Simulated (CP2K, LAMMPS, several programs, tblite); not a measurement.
Energy against volume for ZnCdSe2 (R3m) from a database of computed structures, at fixed shape and fractional coordinates, computed by several methods (PBE and r2SCAN, where shown, with plane waves in the unnamed code); the cell shown is that of r2SCAN. With free coordinates or axes held, a curve is too stiff, and on another method's shape its minimum isn't the method's own volume. It is trigonal, R3m (No. 160); conventional cell a = 4.159 Å, c = 20.590 Å, 25.70 Å³ an atom. Zn has 4 Se at 2.44–2.51 Å; Cd has 4 Se at 2.61–2.64 Å; Se has 3 Zn at 2.51 Å and 1 Cd at 2.64 Å; Se has 1 Zn at 2.44 Å and 3 Cd at 2.61 Å. The values are computed, spin-unpolarised, and not measurements. Energies count from each curve's lowest point; fits are third-order Birch-Murnaghan.

```
Zn Cd Se
1.0
     2.07944    1.20056    6.86317
    -2.07944    1.20056    6.86317
     0.00000   -2.40113    6.86317
Zn Cd Se
1 1 2
Direct
  0.49959 0.49959 0.49959
  0.00183 0.00183 0.00183
  0.13025 0.13025 0.13025
  0.61833 0.61833 0.61833
```

Q: GFN2-xTB (tblite), on the shape of the cell shown, as a cluster of 108 atoms at the zone centre, gives
```tsv
V (Å³/atom)	E (meV/atom)
22.617	136.04
24.159	61.11
25.701	19.02
27.243	0.61
28.785	0.00
```
What equilibrium volume and bulk modulus follow?

A: V₀ = 28.06 Å³ an atom and B₀ = 28 GPa. The lowest point lies at an end of the range, so the fit is barely bracketed.

GFN1-xTB (tblite), on the shape of the cell shown, as a cluster of 108 atoms at the zone centre:
```
V (Å³/atom)  E (meV/atom)
     22.617        158.99
     24.159         66.61
     25.701         17.53
     27.243          0.00
     28.785          5.93
```
This method gives a far smaller gap than DFT in a full basis, or none.
V₀ = 27.56 Å³ an atom and B₀ = 40 GPa.

PBE/DZVP (CP2K), on the shape of the cell shown:
```
V (Å³/atom)  E (meV/atom)
     22.617        146.48
     24.159         52.44
     25.701          8.99
     27.243          0.00
     28.785         18.74
```
The points scatter about the fit by more than 0.3 meV an atom, so no fit is quoted.

CdTeZnSeHgS0.sw (LAMMPS), on the shape of its own relaxed cell:
```tsv
V (Å³/atom)	E (meV/atom)
23.574	18.75
24.326	4.46
25.079	0.00
25.831	4.11
26.583	15.93
```
V₀ = 25.08 Å³ an atom and B₀ = 61 GPa.

PBE/SZV (CP2K), on the shape of the cell shown:

| V (Å³/atom) | E (meV/atom) |
| --- | --- |
| 22.617 | 237.98 |
| 24.159 | 105.24 |
| 25.701 | 31.95 |
| 27.243 | 0.00 |
| 28.785 | 1.13 |

V₀ = 27.96 Å³ an atom and B₀ = 52 GPa.

The runs are scalar-relativistic, without spin-orbit coupling.

Wall times, where recorded: PBE single point in CP2K (10 runs, 4 atoms), 17 to 40 s each on 2 threads. They ran on Arm Neoverse V1. The times give a sense of scale. The hosts were shared with other jobs, which can slow a run.
